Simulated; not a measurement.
# Debugging a calculation of Ti₂C

Someone meant to compute Ti₂C with PBE, plane waves and PAW and wrote this input.

```yaml
crystal:
  lattice:
    - [1.540698181, 0.8895225095, 4.8137698526]
    - [-1.540698181, 0.8895225095, 4.8137698526]
    - [0.0, -1.779045019, 4.8137698526]
  atoms:
    - { symbol: Ti, position: [0.5, 0.5, 0.5] }
    - { symbol: Ti, position: [0.75450217, 0.75450217, 0.75450217] }
    - { symbol: C, position: [0.24549783, 0.24549783, 0.24549783] }
basis:
  ecutwfc: 420
kpoints:
  mp_grid: { grid: [18, 18, 18] }
hamiltonian:
  xc: pbe
scf:
  occupations: { method: gaussian, width: 0.1 }
  max_iter: 91
output:
  forces: true
  stress: true
  eigenvalues: true
```

Command:

```bash
dft run input.yaml --threads 1 --pin off --max-ram 2560MiB --backend cpu --events-out ev --progress --plain --runs-dir out
```

From the log (HF is the Harris–Foulkes energy, dr2 the density residual in eV):

```text
basis.fft_grid_basis auto: the FFT boxes are laid along the combinations [[1, 0, -1], [0, 1, -1], [0, 0, 1]] of the cell's own vectors, 3.081, 3.081 and 5.132 Å long. The dense box has 24×24×36 points. Along the cell's own vectors, as sized, it would have 36×36×36, 2.25 times as many. Of the 6 symmetry operations that the crystal satisfies within crystal.symmetry.tolerance (time reversal apart …
Pseudopotential: Ti, paw, valence charge 12, recommended cutoff 420 eV (normal)
Pseudopotential: C, paw, valence charge 4, recommended cutoff 420 eV (normal)
Crystal: 3 atoms, lattice volume = 39.583 Å³
Basis set: ecut = 420 eV, 785 PW (Γ), FFT grids on a1−a3, a2−a3, a3, exchange–correlation on 48×48×72 points (8 copies of the dense FFT grid, shifted against one another)
Bands: 18, of which v1, the nominal top of the filled ones, is band 14 counted from 1 (13 counted from 0)
Symmetry: 6 space group operations
Space group: R3m (ITA 160), of the structure as read, at distance tolerance 3.4e-5 Å
k-points: 580 of 5832 (time reversal used)
Initial density: superposition of atomic densities, corrected by the library's trained network
SCF iter   1: HF=-5244.476459 eV  Δρ=1.24e-2  dr2=3.09e-2
SCF iter   2: HF=-5244.469909 eV  Δρ=6.31e-3  dr2=8.76e-3
SCF iter   3: HF=-5244.468923 eV  Δρ=1.06e-3  dr2=3.78e-4
SCF iter   4: HF=-5244.468998 eV  Δρ=2.95e-4  dr2=4.67e-5
SCF iter   5: HF=-5244.469011 eV  Δρ=1.27e-4  dr2=8.97e-6
SCF iter   6: HF=-5244.469012 eV  Δρ=4.21e-5  dr2=6.55e-7
SCF iter   7: F=-5244.469012 eV  HF=-5244.469012 eV  Δρ=1.06e-5  dr2=4.33e-8
SCF 1 converged in 7 iterations: F = -5244.469012 eV  dr2 = 4.33e-8
SCF converged after 7 iterations
Free energy (F): -5244.469012 eV
E sigma→0 (E₀):  -5244.462776 eV
Entropy (-TS):   -0.012473 eV (-4.158 meV/atom)
Fermi energy:    12.841212 eV
--- Forces (eV/Å), atoms counted from 1 ---
  atom   1  Ti     0.00000000     0.00000000     8.04412276
  atom   2  Ti     0.00000000    -0.00000000    -7.60213566
  atom   3  C      0.00000000    -0.00000000    -0.44216702
--- Stress (GPa, compression-positive) ---
       26.383125       0.000000       0.000000
        0.000000      26.383125       0.000000
        0.000000       0.000000       3.512696
  P = ⅓ Tr σ = 18.7596 GPa (187.596 kbar)
```

**Question.** Which fault does the input hold?
A. An SCF threshold too tight for the iterations allowed
B. Lattice vectors converted from bohr twice
C. Two atoms' positions swapped
D. A total moment locked at a wrong value
E. Starting moments without spin polarisation

**Answer.** C. Two unlike atoms sit on each other's sites. The cure is the atoms on their own sites.

Mended input, as a difference (which also takes the iteration limit of the reference run):

```diff
 crystal:
   atoms:
-    - { symbol: Ti, position: [0.5, 0.5, 0.5] }
+    - { symbol: Ti, position: [0.24549783, 0.24549783, 0.24549783] }
-    - { symbol: C, position: [0.24549783, 0.24549783, 0.24549783] }
+    - { symbol: C, position: [0.5, 0.5, 0.5] }
 scf:
-  max_iter: 91
```

With the mended input the run converges and gives a pressure of 0.55 GPa, a largest force of 0.003 eV/Å, no gap. The faulty run's energy lay 2.59 eV per atom higher.

The mended run took 27 s on 1 thread of Arm Neoverse V1, on a shared host, peak memory 0.57 GiB.